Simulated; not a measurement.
# CrCuO2 (R-3m): the volume at zero pressure

Where does the pressure of CrCuO2 (R-3m) vanish?

Computed with an electronic-structure code (DFT r²SCAN, scalar-relativistic, plane waves, PAW, unless a step's input says otherwise).

## (1) The system as given

The structure is trigonal, space group R-3m (No. 166). Conventional cell: a = 2.973 Å, b = 2.973 Å, c = 17.100 Å, α = 90.00°, β = 90.00°, γ = 120.00°. Cr (site symmetry -3m) has 6 O at 1.99 Å as nearest neighbours. Around Cu (site symmetry -3m) lie 2 O at 1.85 Å. Around O (site symmetry 3m) lie 1 Cu at 1.85 Å and 3 Cr at 1.99 Å.

Structure file:

```
CELL_PARAMETERS angstrom
1.48670 0.85835 5.70000
-1.48670 0.85835 5.70000
0.00000 -1.71669 5.70000
ATOMIC_POSITIONS crystal
Cr 0.50000 0.50000 0.50000
Cu 0.00000 0.00000 0.00000
O 0.10792 0.10792 0.10792
O 0.89208 0.89208 0.89208
```

Starting moments: Cr 4.00; Cu 1.00 μB.

## (2) First run, at the start cell

input.yaml reads:

```yaml
crystal:
  lattice:
    - [1.4867, 0.8583466452, 5.7]
    - [-1.4867, 0.8583466452, 5.7]
    - [0.0, -1.7166932904, 5.7]
  atoms:
    - { symbol: Cr, position: [0.5, 0.5, 0.5], spin: 4.0 }
    - { symbol: Cu, position: [0.0, 0.0, 0.0], spin: 1.0 }
    - { symbol: O, position: [0.10792, 0.10792, 0.10792] }
    - { symbol: O, position: [0.89208, 0.89208, 0.89208] }
basis:
  ecutwfc: 420
  ecutrho_ratio: 4
kpoints:
  mp_grid: { grid: [8, 8, 8] }
hamiltonian:
  xc: pbe
scf:
  occupations: { method: gaussian, width: 0.05 }
output:
  forces: true
  stress: true
  eigenvalues: true
  populations: true
magnetization:
  spin_polarized: true
relax:
  f_tol: 0.03
  max_steps: 60
  cell: { stress_tol: 0.3 }
```

Launch:

```
> dft run input.yaml --threads 4 --pin off --max-ram 10240MiB --backend cpu --events-out ev --progress --plain --runs-dir out
```

What it wrote:

```text
Warning: RAYON_NUM_THREADS=4 ignored (pool sized by the plan → 4); use --threads N
basis.fft_grid_basis auto: the FFT boxes are laid along the combinations [[1, 0, -1], [0, 1, -1], [0, 0, 1]] of the cell's own vectors, 2.973, 2.973 and 5.953 Å long. The dense box has 20×20×40 points. Along the cell's own vectors, as sized, it would have 40×40×40, 4.00 times as many. Of the 12 symmetry operations that the crystal satisfies within crystal.symmetry.tolerance (time reversal apart; of a slab, those that keep its plane) the dense box along the cell's own vectors carries 12, and the one as laid loses 8 of those. basis.fft_grid_basis: typed keeps the cell's own vectors: state it where this run's energies or levels are differenced outside the engine with another run's, or held beside a run that keeps those vectors.
Engine: dft, aarch64-unknown-linux-gnu
Pseudopotentials: kind: paw
Pseudopotential: Cr, paw, valence charge 14, recommended cutoff 420 eV (normal), Cr.paw
Pseudopotential: Cu, paw, valence charge 19, recommended cutoff 420 eV (normal), Cu.paw
Pseudopotential: O, paw, valence charge 6, recommended cutoff 420 eV (normal), O.paw
Functional definition: PBE
  parameter kappa = 0.804
  parameter beta = 0.06672455060314922
  exchange = pbe_x(kappa = kappa, mu = beta*pi^2/3)
  correlation = pbe_c(beta = beta)
Crystal: 4 atoms, lattice volume = 43.643 Å³
Basis set: ecut = 420 eV, 817 PW (Γ), FFT grids on a1−a3, a2−a3, a3, exchange–correlation on 40×40×80 points (8 copies of the dense FFT grid, shifted against one another)
Bands: 30, of which v1, the nominal top of the filled ones, is band 23 counted from 1 (22 counted from 0)
Symmetry: 12 space group operations
Space group: R-3m (ITA 166), of the structure as read, at distance tolerance 3.5e-5 Å
Magnetic group: BNS 166.97 (UNI 1327), of the structure as read, at distance tolerance 3.5e-5 Å
k-points: 65 of 512
Non-local potential: Cr, projectors of the file, l = 0: 3, l = 1: 2, l = 2: 3, l = 3: 1
Non-local potential: Cu, projectors of the file, l = 0: 3, l = 1: 2, l = 2: 3, l = 3: 1
Non-local potential: O, projectors of the file, l = 0: 2, l = 1: 2, l = 2: 1
PAW form: soft (Blöchl's): semilocal exchange-correlation on the pseudo side does not see the compensation charge
PAW one-centre angular grid: Cr, 590 points (default); XC on 64 Gauss nodes
PAW one-centre angular grid: Cu, 590 points (default); XC on 64 Gauss nodes
PAW one-centre angular grid: O, 110 points (default); XC on 64 Gauss nodes
Initial density: superposition of atomic densities (chi_scale 0.1, normalization cell, long waves kept (reshape's long-wave potential 0.32 eV rms))
Starting moments: Σ|m| = 5 μB on 2 of 4 sites
Initial wavefunctions: pseudopotential atomic-orbital guess
Functional: x = pbe(κ = 0.804, μ = 0.2195149727645171), c = pbe(β = 0.06672455060314922)
iter 1 solved again at ethr=2.13e-3 eV; its pass at ethr=3.10e-3 eV (dr2=9.57e-1 eV) is discarded
SCF iter   1: F=—  HF=-11138.035652 eV  |F-HF|=—  |Δ(HF+E_count)|=         —  Δρ=5.10e-2 (↑5.10e-2 ↓3.70e-2)  dr2=9.60e-1  dr2_m=4.82e-1  M=3.000 μB ∫|m|=3.503 μB  β_m=0.30  ethr=2.13e-3  ⟨swp⟩=1.0  Hψ=18036  notcnv=0
Mixer restart at iter 1: flushing history
preconditioner: auto → none  [insulator: Δε(μ)=0.803 eV  Ē_g=11.602 eV  σ=0.050 eV  W_gap=1.00  n_scr=16 (ndim 8)  ℏωp=30.3 eV  f_vac=0.000  D(μ)=0.00/eV (n_scr^D=0)  ε∞_Penn≈7.8]
SCF iter   2: F=—  HF=-11138.209872 eV  |F-HF|=—  |Δ(HF+E_count)|=   1.74e-1  Δρ=4.17e-2 (↑4.17e-2 ↓2.84e-2)  dr2=5.03e-1  dr2_m=2.23e-1  M=3.000 μB ∫|m|=3.476 μB  β_m=0.35  ethr=2.13e-3  ⟨swp⟩=2.8  Hψ=6092  notcnv=0  defer=9
SCF iter   3: F=—  HF=-11138.338378 eV  |F-HF|=—  |Δ(HF+E_count)|=   1.29e-1  Δρ=2.60e-2 (↑2.60e-2 ↓1.87e-2)  dr2=2.50e-1  dr2_m=1.11e-1  M=3.000 μB ∫|m|=3.352 μB  β_m=0.38  ethr=1.12e-3  ⟨swp⟩=2.0  Hψ=6610  notcnv=0  defer=232
SCF iter   4: F=—  HF=-11138.494444 eV  |F-HF|=—  |Δ(HF+E_count)|=         —  Δρ=1.04e-2 (↑1.00e-2 ↓1.04e-2)  dr2=3.91e-2  dr2_m=2.64e-2  M=3.000 μB ∫|m|=3.152 μB  β_m=0.39  ethr=5.55e-4  ⟨swp⟩=2.4  Hψ=7098  notcnv=0  defer=235
Mixer restart at iter 4: flushing history
SCF iter   5: F=—  HF=-11138.500282 eV  |F-HF|=—  |Δ(HF+E_count)|=   5.84e-3  Δρ=7.57e-3 (↑7.57e-3 ↓5.47e-3)  dr2=1.44e-2  dr2_m=1.21e-2  M=3.000 μB ∫|m|=3.125 μB  β_m=0.41  ethr=8.68e-5  ⟨swp⟩=2.2  Hψ=6874  notcnv=0  defer=236
SCF iter   6: F=—  HF=-11138.504767 eV  |F-HF|=—  |Δ(HF+E_count)|=   4.49e-3  Δρ=8.33e-3 (↑4.99e-3 ↓8.33e-3)  dr2=3.46e-2  dr2_m=6.62e-3  M=3.000 μB ∫|m|=3.104 μB  β_m=0.34  ethr=3.21e-5  ⟨swp⟩=2.0  Hψ=7866  notcnv=0  defer=238
SCF iter   7: F=—  HF=-11138.502876 eV  |F-HF|=—  |Δ(HF+E_count)|=   1.89e-3  Δρ=3.84e-3 (↑3.84e-3 ↓1.22e-3)  dr2=4.22e-3  dr2_m=2.32e-3  M=3.000 μB ∫|m|=3.073 μB  β_m=0.33  ethr=3.21e-5  ⟨swp⟩=2.1  Hψ=6719  notcnv=0  defer=238
SCF iter   8: F=—  HF=-11138.503279 eV  |F-HF|=—  |Δ(HF+E_count)|=   4.03e-4  Δρ=1.21e-3 (↑1.21e-3 ↓7.03e-4)  dr2=1.32e-4  dr2_m=3.36e-4  M=3.000 μB ∫|m|=3.052 μB  β_m=0.56  ethr=9.38e-6  ⟨swp⟩=2.2  Hψ=6103  notcnv=0  defer=238
SCF iter   9: F=—  HF=-11138.503425 eV  |F-HF|=—  |Δ(HF+E_count)|=   1.46e-4  Δρ=6.18e-4 (↑6.18e-4 ↓2.35e-4)  dr2=1.85e-4  dr2_m=2.51e-5  M=3.000 μB ∫|m|=3.048 μB  β_m=0.52  ethr=2.93e-7  ⟨swp⟩=2.2  Hψ=6205  notcnv=0  defer=238
SCF iter  10: F=—  HF=-11138.503386 eV  |F-HF|=—  |Δ(HF+E_count)|=   3.89e-5  Δρ=6.11e-5 (↑5.40e-5 ↓6.11e-5)  dr2=2.49e-6  dr2_m=8.78e-7  M=3.000 μB ∫|m|=3.047 μB  β_m=0.58  ethr=2.93e-7  ⟨swp⟩=2.0  Hψ=5370  notcnv=0  defer=238
SCF iter  11: F=—  HF=-11138.502913 eV  |F-HF|=—  |Δ(HF+E_count)|=   4.73e-4  Δρ=3.11e-5 (↑3.11e-5 ↓2.49e-5)  dr2=9.52e-8  dr2_m=2.72e-7  M=3.000 μB ∫|m|=3.048 μB  β_m=0.77  ethr=5.53e-9  ⟨swp⟩=2.1  Hψ=6624  notcnv=0  defer=238
SCF iter  12: F=—  HF=-11138.502914 eV  |F-HF|=—  |Δ(HF+E_count)|=   2.21e-7  Δρ=1.23e-5 (↑6.20e-6 ↓1.23e-5)  dr2=3.02e-8  dr2_m=2.87e-8  M=3.000 μB ∫|m|=3.048 μB  β_m=0.85  ethr=2.12e-10  ⟨swp⟩=2.0  Hψ=6688  notcnv=0  defer=238
SCF iter  13: F=-11138.502914 eV  HF=-11138.502914 eV  |F-HF|=3.59e-9  |Δ(HF+E_count)|=   1.34e-8  Δρ=2.21e-6 (↑1.99e-6 ↓2.21e-6)  dr2=5.21e-9  dr2_m=5.20e-10  M=3.000 μB ∫|m|=3.048 μB  ethr=6.71e-11  ⟨swp⟩=6.5  Hψ=13670  notcnv=0
SCF 1 converged in 13 iterations: F = -11138.502914 eV  dr2 = 5.21e-9
relax step   1: F+E_penalty+E_count = -11138.50291351 eV  Δ(F+E_penalty+E_count) = +0.000e0 eV  max|allowed force component| = 2.587e-2 eV/Å  Δτ_max = 0.0000 Å  P = +4.090 GPa  Ω = 43.643 Å³  (13 SCF iters, dr2 threshold 1.00e-7 eV, accepted)
[... 17 lines left out ...]
relax step   2: F+E_penalty+E_count = -11138.51299684 eV  Δ(F+E_penalty+E_count) = -1.008e-2 eV  max|allowed force component| = 1.577e-2 eV/Å  Δτ_max = 0.0074 Å  P = +1.601 GPa  Ω = 44.360 Å³  energy of the carried Pulay correction = -2.870e-3 eV  (9 SCF iters, dr2 threshold 4.00e-7 eV, accepted)
[... 13 lines left out ...]
relax step   3: F+E_penalty+E_count = -11138.51342631 eV  Δ(F+E_penalty+E_count) = -4.295e-4 eV  max|allowed force component| = 9.950e-3 eV/Å  Δτ_max = 0.0007 Å  P = +0.097 GPa  Ω = 44.751 Å³  energy of the carried Pulay correction = -4.395e-3 eV  (8 SCF iters, dr2 threshold 4.00e-7 eV, accepted)
[... 14 lines left out ...]
relax step   4: F+E_penalty+E_count = -11138.51853182 eV  Δ(F+E_penalty+E_count) = -5.106e-3 eV  max|allowed force component| = 1.034e-2 eV/Å  Δτ_max = 0.0000 Å  P = +0.284 GPa  Ω = 44.751 Å³  stress off target by 3.46e-1 GPa  SCF on the basis re-selected at this cell (its energy is not comparable with the rows above)  (9 SCF iters)
[... 12 lines left out ...]
relax step   5: F+E_penalty+E_count = -11138.51830604 eV  Δ(F+E_penalty+E_count) = +2.258e-4 eV  max|allowed force component| = 3.818e-3 eV/Å  Δτ_max = 0.0006 Å  P = +0.018 GPa  Ω = 44.828 Å³  energy of the carried Pulay correction = -3.008e-4 eV  (7 SCF iters, dr2 threshold 2.99e-7 eV, accepted)
[... 9 lines left out ...]
relax step   6: F+E_penalty+E_count = -11138.51855614 eV  Δ(F+E_penalty+E_count) = -2.501e-4 eV  max|allowed force component| = 3.826e-3 eV/Å  Δτ_max = 0.0000 Å  P = +0.023 GPa  Ω = 44.828 Å³  stress off target by 5.05e-2 GPa  SCF on the basis re-selected at this cell (its energy is not comparable with the rows above)  (6 SCF iters)
basis re-selected at this cell: Δ(F+E_penalty+E_count) = -2.501e-4 eV, ΔP = +0.005 GPa vs the last step (what re-selecting the basis moved, of the pressure what is left beyond the Pulay correction that the steps carried, after the strain that the cell walked since its last selection, with what the two solves' SCF thresholds leave and, on support functions, any second-order correction that the steps lacked; it is no measure of the basis error at this ecutwfc). This SCF's stress stands 5.05e-2 GPa from its target on what of the cell is left free (relax.cell.stress_tol is 3.00e-1 GPa) and its largest allowed force component is 3.83e-3 eV/Å (relax.f_tol is 3.00e-2 eV/Å): within both
SCF converged after 6 iterations
Magnetization: 3.0000 μB (24.0000 up, 21.0000 down)
Absolute magnetization: 3.0712 μB (∫|ρ↑−ρ↓|, with the PAW one-centre terms)
Spin contamination: 0.0222 ħ² per cell (⟨S²⟩ above its minimum at these occupations)
Per-site moments (μB) at R_I (Å): [(2.424091018947137, 0.8268746630493039), (0.007140845291166362, 0.7652963189138136), (0.0011345389724572409, 0.7652963189138139), (0.0011345389724571134, 0.7652963189138136)]
Free energy (F): -11138.518556 eV
Harris-Foulkes:  -11138.518556 eV  (|F-HF|=9.00e-10)
Internal energy: -11138.518556 eV  (E = F + TS)
E sigma→0 (E₀):  -11138.518556 eV
Fermi energy:    12.002293 eV
--- Per-component energies (eV) ---
  E_band       = -686.800700
  E_kinetic    = 988.943853
  E_local      = -6981.980585  (includes V_loc(G=0)·N_el)
  E_nonlocal   = 571.858749
  E_hartree    = 2990.360843
  E_xc         = -373.532791
  E_vxc        = -477.633597  (∫ρ·V_xc dr)
  E_paw        = -3178.464039  (= ΣΔE_a)
  E_vpaw       = -768.716780  (= ΣTr[D̂ρ^β])
  E_aug_tail   = 0.005413  (compensation charges beyond the density's cutoff)
  E_ewald      = -5155.709998
  E_smearing   = -0.000000  (= −TS)
  E_closure    = 0.000000  (closes the sum)
  Σ components = -11138.518556   (vs F -11138.518556, Δ=0.00e0)
--- Forces (eV/Å), atoms counted from 1 ---
  atom   1  Cr     0.00000000     0.00000000     0.00000000
  atom   2  Cu    -0.00000000     0.00000000    -0.00000000
  atom   3  O     -0.00000000     0.00000000     0.00382579
  atom   4  O      0.00000000    -0.00000000    -0.00382579
  max |Σ_I F_I| component: 1.11e-31 eV/Å
--- Stress (GPa, compression-positive) ---
        0.009586       0.000000       0.000000
        0.000000       0.009586       0.000000
        0.000000       0.000000       0.050514
  P = ⅓ Tr σ = 0.0232 GPa (0.232 kbar)
--- Band table (eV; the first three rows and the last of 130) ---
  k-point 0 ↑: bands = ["-100.5581", "-61.5606", "-58.1198", "-57.8575", "-57.8575", "-32.9030", "-32.8518", "-32.8518", "-8.7391", "-7.2572", "3.3192", "5.6534", "5.6534", "7.4583", "7.5672", "8.5993", "8.5993", "9.3268", "9.3268", "9.5588", "9.5588", "10.2630", "10.2630", "10.6687", "13.4611", "14.2803", "14.2803", "17.8593", "19.7771", "23.9375"]
[... 3 lines left out ...]
--- Relaxed structure (4 steps of the walk, 4 accepted, 2 SCFs on fresh bases) ---
  F+E_penalty+E_count = -11138.51855614 eV   max|allowed force component| = 3.826e-3 eV/Å   (the final SCF, on the basis selected at the relaxed cell)
  cell:  # Å, volume = 44.8281 Å³
    - [1.506295134440058, 0.8696599013479914, 5.703481021726885]
    - [-1.506295134440058, 0.8696599013479914, 5.703481021726885]
    - [-1.868061918116688e-33, -1.739319802695982, 5.703481021726885]
  atoms:
    - { symbol: Cr, position: [0.5, 0.5, 0.5] }
    - { symbol: Cu, position: [3.1701817908932023e-21, 3.170181790893244e-21, 3.170181790893371e-21] }
    - { symbol: O, position: [0.10842874122896591, 0.10842874122896591, 0.10842874122896594] }
    - { symbol: O, position: [0.8915712587710339, 0.8915712587710339, 0.8915712587710342] }
--- Löwdin populations: 4 sites ---
  site symbol       q [e]    m [muB]
     0     Cr     12.8064     2.8711
     1     Cu     18.4263     0.0497
     2      O      6.7909     0.0164
     3      O      6.7909     0.0164
  spilling = 0.004123 (of n_electrons = 45.000000)
```

Wall time 16 s (4 threads of Arm Neoverse V2, shared host); peak memory 0.49 GiB.

The steps of the relaxation:

```
step  energy from step 1 (meV/atom)  largest force component (eV/Å)  pressure (GPa)  volume (Å³/atom)
   1                            0.0                           0.026            4.09            10.911
   2                           -2.5                           0.016            1.60            11.090
   3                           -2.6                           0.010            0.10            11.188
   4                           -3.9                           0.010            0.28            11.188
   5                           -3.8                           0.004            0.02            11.207
   6                           -3.9                           0.004            0.02            11.207
```

Step 1 is the start. Step 4 repeats a cell on a basis chosen anew, so the energy can jump there without a move. Step 6 repeats the geometry before it on a plane-wave basis chosen anew for the final cell, which shifts the energy by -0.1 meV/atom.

This gives: volume 11.207 Å³/atom, pressure 0.02 GPa, mesh gap 1.20 eV, moments in the atoms' spheres Cr 2.42 μB.

(Continued in part 2 of 4.)
